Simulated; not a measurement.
Simulated. Plane-wave DFT: an element X is put into a periodic supercell of the crystal below and the atoms relax. X is one of the candidates, and is told by the neutral defect's formation energy over the elements (uncorrected), its moments where the run had spin, and its relaxed neighbours, eight at most.

```
cell
1.0
     0.0000    3.2455    3.2455
     3.2455    0.0000    3.2455
     3.2455    3.2455    0.0000
Cd Te
1 1
Direct
  0.0000 0.0000 0.0000
  0.2500 0.2500 0.2500
```

- host atoms in supercell: 32
- functional: PBEsol
- wave cutoff: 420 eV
- k mesh: 2, 2, 2
- k shift: 0.5, 0.5, 0.5 mesh steps
- gaussian smearing: 0.02 eV
- start displacement: 0 angstrom
- electrons started on: no chosen atoms
- candidate elements: C, Ti, Cu, Sr, Zr, In
- found formation energy: -1.581 eV
- found largest move from host sites: 0.297 angstrom

```
supercell vector  supercell times a (host cell vectors)  supercell times b (host cell vectors)  supercell times c (host cell vectors)
               A                                      1                                     -3                                      1
               B                                     -3                                      1                                      1
               C                                      1                                      1                                     -3
```

```
change element  change kind  change place a (host cell vectors)  change place b (host cell vectors)  change place c (host cell vectors)
             X        on Cd                                   0                                   1                                  -2
```

```json
{"found neighbour element": "Te", "found neighbour distance (angstrom)": "3.107"}
{"found neighbour element": "Te", "found neighbour distance (angstrom)": "3.107"}
{"found neighbour element": "Te", "found neighbour distance (angstrom)": "3.107"}
{"found neighbour element": "Te", "found neighbour distance (angstrom)": "3.107"}
```

**Question.** Which element is X?

**Answer.** Sr.

Caveats: the atoms kept the symmetry of the start, so a distorted state could lie lower; the supercell is small.

Run times: 4 timed runs behind this (inputs of 2 to 32 atoms) needed 1.8 to 91 s of wall time each, on 8 threads of Arm Neoverse V2. Among them: PBEsol cell relaxation (2 atoms), 3.5 s; PBEsol single point (32 atoms), 17 s; PBEsol relaxation (32 atoms), 91 s. Launch command: `dft run input.yaml --threads 8 --pin off --max-ram 16384MiB --backend cpu --events-out ev --progress --plain --runs-dir out`. The times give a sense of scale, and aren't a controlled comparison. The machines were shared, and the program was a development build.
